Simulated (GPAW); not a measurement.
# TiAu (Pm-3m) in GPAW: notebook, part 2 of 3

GPAW 26.7.0. Earlier steps stand in the parts before.

## Step 3: Energy-loss spectrum, PBE

This run uses another cell than the first one, of 16.19 Å³/atom, 0.904 times its volume.

Input file run.py:

```python
import numpy as np
from ase.dft.bandgap import bandgap
from ase.io import read, write
from gpaw import GPAW, PW
from gpaw.response.df import DielectricFunction

atoms = read('POSCAR')

calc = GPAW(mode=PW(450),
            xc='PBE',
            kpts={'size': (7, 7, 7), 'gamma': True},
            occupations={'name': 'fermi-dirac', 'width': 0.05},
            nbands=24,
            convergence={'density': 1e-06},
            maxiter=150,
            txt='gpaw.txt')
atoms.calc = calc
energy = atoms.get_potential_energy()
calc.write('gs.gpw')
write('result.traj', atoms)
print(f'Energy: {energy:.6f} eV')
print('Fermi level:', round(calc.get_fermi_level(), 4), 'eV')
print(f'Gap: {bandgap(calc)[0]:.4f} eV, direct: {bandgap(calc, direct=True)[0]:.4f} eV')

dense = calc.fixed_density(kpts={'size': (21, 21, 21), 'gamma': True},
                           nbands=50, convergence={'bands': 44, 'eigenstates': 1e-7},
                           update_fermi_level=True, txt='dense.txt')
dense.write('dense.gpw', mode='all')

df = DielectricFunction('dense.gpw', frequencies={'type': 'nonlinear', 'domega0': 0.05, 'omega2': 10},
                        eta=0.2, ecut=50, nbands=44, txt='df.txt')
for i, q_c in enumerate([[0.0, 0.0, 0.0476190476], [0.0, 0.0, 0.380952381]]):
    eels0, eels = df.get_eels_spectrum(xc='RPA', q_c=q_c, filename=f'eels_{i}.csv')
    q = np.linalg.norm(2 * np.pi * np.array(q_c) @ atoms.cell.reciprocal())
    w = df.get_frequencies()
    print(f'|q| = {q:.4f} 1/A: loss peak at {w[eels[w < 45].argmax()]:.3f} eV (below 45 eV)')
```

Input file POSCAR:

```
TiAu
1.0
    3.1875731978      0.0000000000      0.0000000000
    0.0000000000      3.1875731978      0.0000000000
    0.0000000000      0.0000000000      3.1875731978
Au Ti
1 1
Direct
    0.0000000000      0.0000000000      0.0000000000
    0.5000000000      0.5000000000      0.5000000000
```

Potentials or basis: GPAW PAW data sets (gpaw-data 1.2.1), pw.

Started as:

```
OMP_NUM_THREADS=1 python run.py
```

gpaw.txt:

```text
__  _  _
 | _ |_)|_||  |
 |__||  | ||/\| - 26.7.0

Input parameters:
  mode=PW(ecut=450.00000000000006),
  convergence={'density': 1e-06},
  kpts=MonkhorstPack(size=(7, 7, 7), gamma=True),
  maxiter=150,
  nbands=24,
  occupations=Occupations(name='fermi-dirac', width=0.05),
  xc=XC(name='PBE')

Diagonalizing LCAO Hamiltonian
Converting LCAO to pw mode
   .-------.
  /|       |
 * |       |
 | |  Ti   |
 | .-------.
 |/       /
 Au------*

Atoms  # Å, Bohr magnetons
|   | symbol |        x |        y |        z |    initial magnetic moments |
|---|--------|----------|----------|----------|-----------------------------|
| 0 |     Au | 0.000000 | 0.000000 | 0.000000 | ( 0.0000,  0.0000,  0.0000) |
| 1 |     Ti | 1.593787 | 1.593787 | 1.593787 | ( 0.0000,  0.0000,  0.0000) |

Unit cell  # Å
| periodic |        x |        y |        z |  lengths |    angles |
|----------|----------|----------|----------|----------|-----------|
|      yes | 3.187573 | 0.000000 | 0.000000 | 3.187573 | 90.000000 |
|      yes | 0.000000 | 3.187573 | 0.000000 | 3.187573 | 90.000000 |
|      yes | 0.000000 | 0.000000 | 3.187573 | 3.187573 | 90.000000 |

Number of symmetries: 48
Symmetry operations  # r_c * U_cc + t_c -> r_c
|    | kind |            matrix            |
|----|------|------------------------------|
|  0 |  E   |  1, 0, 0,  0, 1, 0,  0, 0, 1 |
|  1 |  σ   |  1, 0, 0,  0, 1, 0,  0, 0,-1 |
|  2 |  σ   |  1, 0, 0,  0, 0, 1,  0, 1, 0 |
|  3 |  C4  |  1, 0, 0,  0, 0, 1,  0,-1, 0 |
|  4 |  C4  |  1, 0, 0,  0, 0,-1,  0, 1, 0 |
|  5 |  σ   |  1, 0, 0,  0, 0,-1,  0,-1, 0 |
|  6 |  σ   |  1, 0, 0,  0,-1, 0,  0, 0, 1 |
|  7 |  C2  |  1, 0, 0,  0,-1, 0,  0, 0,-1 |
|  8 |  σ   |  0, 1, 0,  1, 0, 0,  0, 0, 1 |
|  9 |  C2  |  0, 1, 0,  1, 0, 0,  0, 0,-1 |
| 10 |  C3  |  0, 1, 0,  0, 0, 1,  1, 0, 0 |
| 11 |  S6  |  0, 1, 0,  0, 0, 1, -1, 0, 0 |
| 12 |  S6  |  0, 1, 0,  0, 0,-1,  1, 0, 0 |
| 13 |  C3  |  0, 1, 0,  0, 0,-1, -1, 0, 0 |
| 14 |  C4  |  0, 1, 0, -1, 0, 0,  0, 0, 1 |
| 15 |  S4  |  0, 1, 0, -1, 0, 0,  0, 0,-1 |
| 16 |  C3  |  0, 0, 1,  1, 0, 0,  0, 1, 0 |
| 17 |  S6  |  0, 0, 1,  1, 0, 0,  0,-1, 0 |
| 18 |  σ   |  0, 0, 1,  0, 1, 0,  1, 0, 0 |
| 19 |  C4  |  0, 0, 1,  0, 1, 0, -1, 0, 0 |
| 20 |  C2  |  0, 0, 1,  0,-1, 0,  1, 0, 0 |
| 21 |  S4  |  0, 0, 1,  0,-1, 0, -1, 0, 0 |
| 22 |  S6  |  0, 0, 1, -1, 0, 0,  0, 1, 0 |
| 23 |  C3  |  0, 0, 1, -1, 0, 0,  0,-1, 0 |
| 24 |  S6  |  0, 0,-1,  1, 0, 0,  0, 1, 0 |
| 25 |  C3  |  0, 0,-1,  1, 0, 0,  0,-1, 0 |
| 26 |  C4  |  0, 0,-1,  0, 1, 0,  1, 0, 0 |
| 27 |  σ   |  0, 0,-1,  0, 1, 0, -1, 0, 0 |
| 28 |  S4  |  0, 0,-1,  0,-1, 0,  1, 0, 0 |
| 29 |  C2  |  0, 0,-1,  0,-1, 0, -1, 0, 0 |
| 30 |  C3  |  0, 0,-1, -1, 0, 0,  0, 1, 0 |
| 31 |  S6  |  0, 0,-1, -1, 0, 0,  0,-1, 0 |
| 32 |  C4  |  0,-1, 0,  1, 0, 0,  0, 0, 1 |
| 33 |  S4  |  0,-1, 0,  1, 0, 0,  0, 0,-1 |
| 34 |  S6  |  0,-1, 0,  0, 0, 1,  1, 0, 0 |
| 35 |  C3  |  0,-1, 0,  0, 0, 1, -1, 0, 0 |
| 36 |  C3  |  0,-1, 0,  0, 0,-1,  1, 0, 0 |
| 37 |  S6  |  0,-1, 0,  0, 0,-1, -1, 0, 0 |
| 38 |  σ   |  0,-1, 0, -1, 0, 0,  0, 0, 1 |
| 39 |  C2  |  0,-1, 0, -1, 0, 0,  0, 0,-1 |
| 40 |  σ   | -1, 0, 0,  0, 1, 0,  0, 0, 1 |
| 41 |  C2  | -1, 0, 0,  0, 1, 0,  0, 0,-1 |
| 42 |  C2  | -1, 0, 0,  0, 0, 1,  0, 1, 0 |
| 43 |  S4  | -1, 0, 0,  0, 0, 1,  0,-1, 0 |
| 44 |  S4  | -1, 0, 0,  0, 0,-1,  0, 1, 0 |
| 45 |  C2  | -1, 0, 0,  0, 0,-1,  0,-1, 0 |
| 46 |  C2  | -1, 0, 0,  0,-1, 0,  0, 0, 1 |
| 47 |  i   | -1, 0, 0,  0,-1, 0,  0, 0,-1 |

BZ-sampling:
  Number of BZ points: 343
  Number of IBZ points: 20

  Monkhorst-Pack size: [7, 7, 7]
  Monkhorst-Pack shift: [0, 0, 0]

K-points  # in reciprocal-cell coordinates
|     |                                coordinates |     weight |
|-----|--------------------------------------------|------------|
|   0 | (  0.00000000,   0.00000000,   0.00000000) | 0.00291545 |
|   1 | (  0.14285714,   0.00000000,   0.00000000) | 0.01749271 |
|   2 | (  0.14285714,   0.14285714,   0.00000000) | 0.03498542 |
|   3 | (  0.14285714,   0.14285714,   0.14285714) | 0.02332362 |
|   4 | (  0.28571429,   0.00000000,   0.00000000) | 0.01749271 |
|   5 | (  0.28571429,   0.14285714,   0.00000000) | 0.06997085 |
|   6 | (  0.28571429,   0.14285714,   0.14285714) | 0.06997085 |
|   7 | (  0.28571429,   0.28571429,   0.00000000) | 0.03498542 |
|   8 | (  0.28571429,   0.28571429,   0.14285714) | 0.06997085 |
|   9 | (  0.28571429,   0.28571429,   0.28571429) | 0.02332362 |
| ... |                                            |            |
|  19 | (  0.42857143,   0.42857143,   0.42857143) | 0.02332362 |

Plane wave coefficients: 739
Cutoff: 450.00000000000006 eV

Spin-components: 1 (collinear spins)
Bands:           24
Projectors:      12
Spin-degeneracy: 2
Datatype:        complex128

Parallelization:
  kpt:    1
  domain: 1
  band:   1

Density:
  Valence electrons: 23.0
  Components: 1
  Grid points: [16 16 16]
  Charge: 0.0  # |e|

Potential:
  Grid points: [16 16 16]

species:
  Au:
    name:    Gold
    Z:       79.0
    valence: 11
    core:    68
    charge:  0.0  # [|e|]
    compensation charges:
      type: gauss
      rc: 0.42  # [Å]
      lmax: 2
    cutoffs:
      filter: 2.33  # [Å]
      core: 2.81  # [Å]
    projectors
    | kind |    occ | energy [eV] | rcut [Å] |
    |------|--------|-------------|----------|
    |   6s |  1.000 |      -5.728 |    1.323 |
    |   6p |  0.000 |      -0.775 |    1.323 |
    |   5d | 10.000 |      -6.891 |    1.323 |
    |    s |        |      21.484 |    1.323 |
    |    p |        |      26.436 |    1.323 |
    |    d |        |      20.321 |    1.323 |

    Using partial waves for Au as LCAO basis

  Ti:
    name:    Titanium
    Z:       22.0
    valence: 12
    core:    10
    charge:  0.0  # [|e|]
    compensation charges:
      type: gauss
      rc: 0.38  # [Å]
      lmax: 2
    cutoffs:
      filter: 2.23  # [Å]
      core: 1.02  # [Å]
    projectors
    | kind |    occ | energy [eV] | rcut [Å] |
    |------|--------|-------------|----------|
    |   3s |  2.000 |     -62.623 |    1.270 |
    |   4s |  2.000 |      -4.466 |    1.270 |
    |   3p |  6.000 |     -38.862 |    1.058 |
    |   4p |  0.000 |      -1.466 |    1.058 |
    |   3d |  2.000 |      -4.258 |    1.058 |
    |    d |        |      22.953 |    1.058 |

    Using partial waves for Ti as LCAO basis

Reference energy: -539822.285391  # eV

eigensolver:
  PPCG
  Converge bands: occupied
  niter=2

density mixing:
  MSR1-Mixer
  Pratt-step length: 0.05
  Maximum mixing coefficient: 0.75
  Old densities: 10
  SVD Regularization: 0.005
  Good broyden scale: 1.0
  Trust region scale: 1.0
  Backstep threshold: 4.0
  History deletion threshold: 6.0
  Fourier metric: weight=20.0, sigma=0.015

occupation numbers:
  Fermi-Dirac:
    width: 0.0500  # eV

poisson solver:
  ecut: 3600.0000000000005  # eV

xc functional:
  name: PBE with 2 nearest neighbor stencil

convergence criteria:
- Maximum integral of absolute [dens]ity change: 1e-06 electrons / valence electron
- Maximum [total energy] change in last 3 cyles: 0.0005 eV / valence electron
- Maximum integral of absolute [eigenst]ate change: 4e-08 eV^2 / valence electron
maximum number of iterations: 150

SCF iterations
|iter     | |      energy | eigst |  dens |
|---------|-|-------------|-------|-------|
|iter:   1| |  -12.050094 | -0.16 |       |
|iter:   2| |  -11.448476 | -2.40 | -0.97 |
|iter:   3| |  -10.471103 | -1.85 | -1.08 |
|iter:   4| |  -10.325943 | -2.49 | -1.49 |
|iter:   5| |  -10.317384 | -3.78 | -2.05 |
|iter:   6| |  -10.314301 | -3.70 | -2.30 |
|iter:   7| |  -10.314330c| -5.49 | -3.27 |
|iter:   8| |  -10.314316c| -5.92 | -3.65 |
|iter:   9| |  -10.314313c| -7.65c| -4.37 |
|iter:  10| |  -10.314311c| -7.73c| -4.68 |
|iter:  11| |  -10.314311c| -8.66c| -5.85 |
|iter:  12| |  -10.314311c| -9.47c| -6.19c|

Converged in 12 steps
Energy contributions relative to reference atoms: (reference = -539822.285391)

Energy contributions:
  Kinetic:          -0.024858
  Coulomb:          -1.518788
  Zero:              0.189861
  External:          0.000000
  Xc:               -8.945606
  Entropy:          -0.029839
  Spinorbit:         0.000000
  ----------------------------
  Free energy:     -10.329230
  Extrapolated:    -10.314311

dipole moment: (-11.199457, -11.199457, -11.199457)  # |e|*Ang

Fermi level: 10.541
Eigenvalues  # (at kpt = [0.000, 0.000, 0.000])
| band index |      eig [eV] | occ [0-2] |
|------------|---------------|-----------|
|          0 |       -46.821 |     2.000 |
|        ... |               |           |
|          2 |       -23.010 |     2.000 |
|          3 |       -23.010 |     2.000 |
|          4 |         1.499 |     2.000 |
|          5 |         3.875 |     2.000 |
|          6 |         3.875 |     2.000 |
|          7 |         5.979 |     2.000 |
[... 8 lines left out ...]
|         16 |        17.642 |     0.000 |
|         17 |        17.642 |     0.000 |
|        ... |               |           |
|         23 |        27.991 |     0.000 |

No gap
No difference between direct/indirect transitions
# Writing to gs.gpw (mode='')
```

Run time: 4.9 min. Hardware: 1 thread of Arm Neoverse V1, shared host; peak memory 0.52 GiB.

Results:

```yaml
Free_energy: -10.3292 eV
Band_gap_on_the_k_mesh: none (metal or under the smearing width)
```

Caveat: the highest transitions drop out of the frequency grid; the Lanczos chain is short for so many electrons, so humps in the spectrum may be artefacts. The run has no spin-orbit coupling, so splittings on Au are missing.

[end of part 2 of 3]
